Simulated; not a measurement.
# LaSbO4: 139La nuclear quadrupole resonance

Cell: a Materials Project structure (computed, not necessarily an observed phase), taken as it stands.

```
La Sb O
1.0
     5.41057    0.00000    0.00000
     0.00000    5.08611    0.00000
    -4.49456    0.00000   12.86045
La Sb O
4 4 16
Direct
  0.34520 0.80332 0.33635
  0.34520 0.69668 0.83635
  0.65480 0.19668 0.66365
  0.65480 0.30332 0.16365
  0.08174 0.75150 0.06940
  0.08174 0.74850 0.56940
  0.91826 0.24850 0.93060
  0.91826 0.25150 0.43060
  0.24382 0.43605 0.02665
  0.24382 0.06395 0.52665
  0.75618 0.56395 0.97335
  0.75618 0.93605 0.47335
  0.00831 0.60247 0.18737
  0.00831 0.89753 0.68737
  0.99169 0.39753 0.81263
  0.99169 0.10247 0.31263
  0.86415 0.07198 0.05591
  0.86415 0.42802 0.55591
  0.13585 0.92802 0.94409
  0.13585 0.57198 0.44409
  0.41378 0.87618 0.16652
  0.41378 0.62382 0.66652
  0.58622 0.12382 0.83348
  0.58622 0.37618 0.33348
```

Sites (sets of like atoms) are named by element and the number of their first atom in this list.

Computed with an electronic-structure code: DFT, PBE, plane waves and PAW, with spin–orbit coupling, 420 eV cutoff, Γ-centred 5×5×2 k-points, Fermi–Dirac smearing 0.02 eV.

139La: I = 7/2, Q = 206.0 mb (year-2017 value). Static lattice, zero field.

Task: Predict the zero-field 139La lines of each site.

Result: For I = 7/2 and η = 0 the lines are |C_Q|/14 times 1, 2 and 3; η shifts the lowest up most.

| site | atoms | V_zz (10²¹ V/m²) | C_Q (MHz) | η | line frequencies (MHz) |
| --- | --- | --- | --- | --- | --- |
| La | 1, 2, 3, 4 | 10.26 | 51.1 | 0.86 | 6.70, 8.75, 10.1 |

At this cell the principal stresses reach 5 GPa in size with PBE, which can matter for small gradients. The largest force is 0.5 eV/Å, so the atoms aren't at the calculated equilibrium and relaxing them would move these values.

Time and hardware: the run behind this (24 atoms in its input) took 30 min on one thread of Intel Xeon at 2.5 GHz (Skylake/Cascade Lake), with a peak memory of 2.7 GiB. Command: `dft run input.yaml --threads 1 --pin off --max-ram 3072MiB --backend cpu --events-out ev --progress --plain --runs-dir out`. The host was shared, so the time is rough. The program was a development build.
